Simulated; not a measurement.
# CaCuSb: do energies and stresses tell the same story?

These are results of an electronic-structure code, DFT r2SCAN, scalar-relativistic, plane waves, PAW, not measurements.

Cutoff 500 eV; k points 9×9×6 on the computed 6-atom cell (Γ-centred); Gaussian smearing, width 0.10 eV; no spin polarisation.

Relaxed cell: P6_3/mmc, a = 4.432 Å, b = 4.432 Å, c = 8.240 Å, α = 90.00°, β = 90.00°, γ = 120.00°, 6 atoms in the primitive cell. Whether it is the stable form of this composition wasn't checked.

Energies at zero smearing and pressures from the stress tensor, at volumes with shape and atoms relaxed:
```tsv
V (Å³/atom)	E − E(first) (meV/atom)	P (GPa)
21.961	0.00	3.68
22.662	-11.66	1.71
23.363	-15.29	-0.01
24.064	-11.94	-1.49
24.764	-2.53	-2.78
```

Check P = −dE/dV between neighbouring volumes, and get the bulk modulus from the pressures alone.

With 1 eV/Å³ = 160.2 GPa:
```tsv
middle V (Å³/atom)	−ΔE/ΔV (GPa)	mean P (GPa)
22.311	2.664	2.696
23.012	0.830	0.853
23.713	-0.765	-0.747
24.414	-2.152	-2.132
```

The two differ by 0.03 GPa at most. The mean of two end pressures misses the average over a step by about ΔV² P″/12, up to 0.02 GPa here; with that taken off 0.01 GPa remains. Around V = 23.363 Å³/atom, the two neighbours give B = −V ΔP/ΔV = 23.363 × 3.20 / 1.402 = 53.3 GPa, against B0 = 53.1 GPa from the Birch–Murnaghan fit of the energies.

Wall time of the runs with 6 atoms in the input, where recorded: r2SCAN fixed-volume relaxation (4 runs), 64 to 77 s each; r2SCAN cell relaxation, 77 s; r2SCAN single point, 1.7 min. They ran on one thread (processor not recorded). This isn't a like-for-like benchmark. The program was a development build.
